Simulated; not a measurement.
Runs of the program on TiPd. Symmetry: Pm-3m, No. 221, cubic system. The conventional cell has a = 3.180 Å, b = 3.180 Å, c = 3.180 Å, α = 90.00°, β = 90.00°, γ = 90.00°. Pd (site symmetry m-3m) has 8 Ti at 2.75 Å as nearest neighbours. Ti (site symmetry m-3m) is surrounded by 8 Pd at 2.75 Å.

```csv
task,level,cell,cutoff (eV),points for each segment of the path,gap on the mesh (eV),pressure (GPa),relaxed volume (Å³/atom)
band structure,RPBE,as given,420,14,none,3.3,-
band structure,PBEsol,as given,420,14,none,(b),-
relaxation of cell and atoms,BLYP,relaxed,420,-,-,0.0,(a)
relaxation of cell and atoms,LDA,relaxed,420,-,-,0.0,14.93
band structure,r2SCAN,as given,500,14,none,-3.5,-
```

Alike in all rows: potentials or basis built-in PAW; no spin polarisation; k mesh 8 × 8 × 8; smearing fermi-dirac 0.05 eV.

Task: Fill in the values left out.

Result: (a) 16.71; (b) -6.8.

Caveats: the PAW data sets come from PBE, with cores solved anew for the run's functional, which leaves a small shift of forces and pressure; the plane-wave basis is chosen anew once the cell has moved, so the energies of steps on either side of that aren't comparable (some runs).

A k mesh can miss the band edges, and the runs leave out spin-orbit coupling on Pd.

A gap of «none» marks a metal or a gap under the smearing width.

Wall times with 2 atoms in the input: RPBE band structure, 0.59 s; PBEsol band structure, 0.61 s; r2SCAN band structure, 1.2 s; BLYP cell relaxation, 1.3 s; LDA cell relaxation, 1.5 s. They ran on 2 threads of AMD EPYC 9R45 (Zen 5). The times give a sense of scale, and aren't a controlled comparison. The hosts were shared, and the program was a development build.
